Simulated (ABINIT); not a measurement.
The system is CuO (Tenorite).

```
Cu O
1.0
     2.34465   -1.71340    0.00000
     2.34465    1.71340    0.00000
    -0.86055    0.00000    5.05944
Cu O
2 2
Direct
  0.49680 0.00320 0.50000
  0.00320 0.49680 0.00000
  0.40560 0.57140 0.75370
  0.57140 0.40560 0.25370
```

Base run:

| Property | Result |
| --- | --- |
| Program | ABINIT 10.8.3 (patched build) |
| Functional | PBEsol |
| Potentials or basis | PseudoDojo NC SR PBEsol v0.4.1 standard |
| Cutoff | 1143 eV |
| k mesh | 8 × 8 × 4 |
| Occupations | fermi-dirac, width 0.05 eV |
| Spin | no spin polarisation |

Its results: band gap on the k mesh none (metal or under the smearing width); pressure -4.0 GPa; largest force 0.771 eV/Å.

Problem. The run is repeated on the same cell with these changes: functional from PBEsol to LDA; potentials or basis from PseudoDojo NC SR PBEsol v0.4.1 standard to PseudoDojo NC SR LDA v0.4.1 standard; cutoff from 1143 eV to 1252 eV. What comes out?

Solution. Band gap on the k mesh none (metal or under the smearing width); pressure -9.7 GPa; largest force 0.810 eV/Å.

Caveats: the run has no spin polarisation; semilocal functionals often make such compounds metallic where correlation or magnetic order opens a gap, which also shifts bond lengths.

Wall time of the runs with 4 atoms in the input: LDA single point, 93 s on 4 MPI ranks of Intel Xeon Platinum 8488C (Sapphire Rapids); PBEsol single point, 7.6 min on one thread of Intel Xeon Platinum 8259CL (Skylake/Cascade Lake). Launch command of the longer: `abinit run.abi > log 2>&1`. This isn't a like-for-like benchmark. The hosts were shared with other jobs, which can slow a run.
